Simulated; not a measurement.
**LaTaO4 (Cmc2_1): equation of state**

One table from this session's results is given with a row withheld; the runs are named, their logs left out.

Method: DFT r²SCAN, scalar-relativistic, plane waves, PAW.

**The system as given**

Symmetry: Cmc2_1, No. 36, orthorhombic system. Conventional cell: a = 3.952 Å, b = 14.712 Å, c = 5.649 Å, α = 90.00°, β = 90.00°, γ = 90.00°. La (site symmetry m) is surrounded by 7 O at 2.39 to 2.73 Å. Around Ta (site symmetry m) lie 6 O at 1.90 to 2.10 Å. O (site symmetry m) has 1 Ta at 2.04 Å and 3 La at 2.39 to 2.45 Å as nearest neighbours. O (site symmetry m) has 1 Ta at 1.90 Å and 3 La at 2.54 to 2.73 Å as nearest neighbours. O (site symmetry m) is surrounded by 2 Ta at 1.98 Å and 1 La at 2.68 Å. O (site symmetry m) has 2 Ta at 1.92 to 2.10 Å as nearest neighbours.

As a file:

```cif
data_structure
_symmetry_space_group_name_H-M 'Cmc2_1'
_symmetry_Int_Tables_number 36
_cell_length_a 3.9522
_cell_length_b 14.7125
_cell_length_c 5.6490
_cell_angle_alpha 90.000
_cell_angle_beta 90.000
_cell_angle_gamma 90.000
_cell_volume 328.47
loop_
_atom_site_label
_atom_site_type_symbol
_atom_site_symmetry_multiplicity
_atom_site_Wyckoff_symbol
_atom_site_fract_x
_atom_site_fract_y
_atom_site_fract_z
_atom_site_occupancy
La1 La 4 a 0.50000 0.67126 0.82822 1
Ta1 Ta 4 a 0.50000 0.91486 0.78100 1
O1 O 4 a 0.50000 0.80104 0.57459 1
O2 O 4 a 0.50000 0.83677 0.04789 1
O3 O 4 a 0.00000 0.91351 0.74813 1
O4 O 4 a 0.50000 0.96930 0.43817 1
```

This cell comes from an earlier session at r²SCAN: 13.686 Å³/atom at 0.00 GPa, on a 6×6×4 mesh.

Volume factors to run: 0.980, 1.020, 0.960, 1.040, 1.070.

The first run:

The input, input.yaml:

```yaml
crystal:
  lattice:
    - [1.9628132098, -7.3068633553, 0.0]
    - [1.9628132098, 7.3068633553, 0.0]
    - [0.0, 0.0, 5.6111069161]
  atoms:
    - { symbol: La, position: [0.8287436255, 0.1712563745, 0.828215667] }
    - { symbol: La, position: [0.1712563745, 0.8287436255, 0.328215667] }
    - { symbol: Ta, position: [0.5851360236, 0.4148639764, 0.7810008364] }
    - { symbol: Ta, position: [0.4148639764, 0.5851360236, 0.2810008364] }
    - { symbol: O, position: [0.6989642364, 0.3010357636, 0.5745945937] }
    - { symbol: O, position: [0.3010357636, 0.6989642364, 0.0745945937] }
    - { symbol: O, position: [0.6632260181, 0.3367739819, 0.0478878304] }
    - { symbol: O, position: [0.3367739819, 0.6632260181, 0.5478878304] }
    - { symbol: O, position: [0.0864940884, 0.9135059116, 0.7481312935] }
    - { symbol: O, position: [0.9135059116, 0.0864940884, 0.2481312935] }
    - { symbol: O, position: [0.5307045733, 0.4692954267, 0.4381697789] }
    - { symbol: O, position: [0.4692954267, 0.5307045733, 0.9381697789] }
basis:
  ecutwfc: 500
  ecutrho_ratio: 4
kpoints:
  mp_grid: { grid: [6, 6, 4] }
hamiltonian:
  xc: r2scan
scf:
  occupations: { method: gaussian, width: 0.05 }
output:
  forces: true
  stress: true
  eigenvalues: true
relax:
  f_tol: 0.01
  max_steps: 40
  cell: { stress_tol: 0.1, fix: [volume] }
```

The run is started by

```
$ dft run input.yaml --threads 4 --pin off --max-ram 8192MiB --backend cpu --events-out ev --progress --plain --runs-dir out
```

Steps of the session up to this table: Volume × 0.980; Volume × 1.020; At 0.960 of the relaxed volume; Scaling the volume by 1.040; Volume × 1.070.

One of the session's tables, all rows but one given; the rest of the session is left out.

It belongs to the step «Energy and pressure against volume». 

```
volume (Å³/atom)  energy (meV/atom)  pressure (GPa)  gap (eV)
          13.139               9.37            5.71      3.75
          13.412                  ?               ?         ?
          13.686               0.00            0.00      3.89
          13.960               2.08           -2.37      3.94
          14.234               7.93           -4.41      3.94
          14.644              22.53           -6.89      3.88
```

**Question.** Estimate the row for volume (Å³/atom) = 13.412.

Worked estimate for «energy (meV/atom)». A straight line through the neighbours (13.139, 9.37) and (13.686, 0.00) gives 9.37 + (0.00 − 9.37) × (13.412 − 13.139) / (13.686 − 13.139) = 4.69; a parabola fitted to 3 rows on both sides gives 2.44.

**Answer.** energy (meV/atom): 2.25; pressure (GPa): 2.70; gap (eV): 3.84. In «energy (meV/atom)» the line misses by +2.44 and the parabola by +0.19.

Wall-clock times with 12 atoms in the input, where recorded: r2SCAN single point, 2.2 min; r2SCAN fixed-volume relaxation (5 runs), 2.6 to 3.9 min each. They ran on 4 threads of Arm Neoverse V2. The times give a sense of scale, and aren't a controlled comparison. The hosts were shared with other jobs. The program was a development build.
